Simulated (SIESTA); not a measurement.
Crystal: SiO2.

```
CELL_PARAMETERS angstrom
4.91656 0.00000 0.00000
-2.45828 4.25786 0.00000
0.00000 0.00000 5.43163
ATOMIC_POSITIONS crystal
Si 0.46880 0.00000 0.66667
Si 0.53120 0.53120 0.00000
Si 0.00000 0.46880 0.33333
O 0.73144 0.14454 0.45218
O 0.85546 0.58690 0.11885
O 0.41310 0.26856 0.78551
O 0.26856 0.41310 0.21449
O 0.58690 0.85546 0.88115
O 0.14454 0.73144 0.54782
```

The cell comes from a database or a generator and needn't be the stable form of this composition.

Base run:

| Quantity | Value |
| --- | --- |
| Program | SIESTA 5.4.2 |
| Functional | PBEsol |
| Potentials or basis | PseudoDojo 0.4 standard (PBEsol files) |
| Basis | DZP (energy shift 0.003 Ry) |
| Grid cutoff | 800 Ry |
| Energy shift | 0.003 Ry |
| k mesh | 6 × 6 × 5 |
| Occupations | fermi-dirac, width 0.05 eV |
| Spin | no spin polarisation |

Its results: band gap on the k mesh 5.93 eV, indirect (least direct gap 6.25 eV); pressure 4.5 GPa; largest force 0.539 eV/Å.

Q: After a change of settings the same cell gave: band gap on the k mesh 6.05 eV, indirect (least direct gap 6.36 eV); pressure 5.1 GPa; largest force 0.512 eV/Å. Which change was it?
A. functional from PBEsol to PBE; potentials or basis from PseudoDojo 0.4 standard (PBEsol files) to PseudoDojo 0.4 standard (PBE files)
B. functional from PBEsol to BLYP; potentials or basis from PseudoDojo 0.4 standard (PBEsol files) to PseudoDojo 0.4 standard (PBE files)
C. functional from PBEsol to AM05
D. functional from PBEsol to PW91; potentials or basis from PseudoDojo 0.4 standard (PBEsol files) to PseudoDojo 0.4 standard (PBE files)

A: C.

Caveats: the basis of atomic orbitals isn't converged, which shifts pressures, moduli and gaps; the potentials were made for another functional, which shifts forces and pressure (some runs).

Timing: 9 timed runs behind this (inputs of 9 atoms) took 1.9 to 2 min of wall time each (median 1.9 min), on one thread of AMD EPYC 7R43 (Zen 3). Among them: PBEsol band structure, 1.9 min; PBE band structure, 1.9 min; AM05 band structure, 2 min; BLYP band structure, 2 min; PW91 band structure, 2 min. The times give a sense of scale, and aren't a controlled comparison. The hosts were shared with other jobs, which can slow a run.
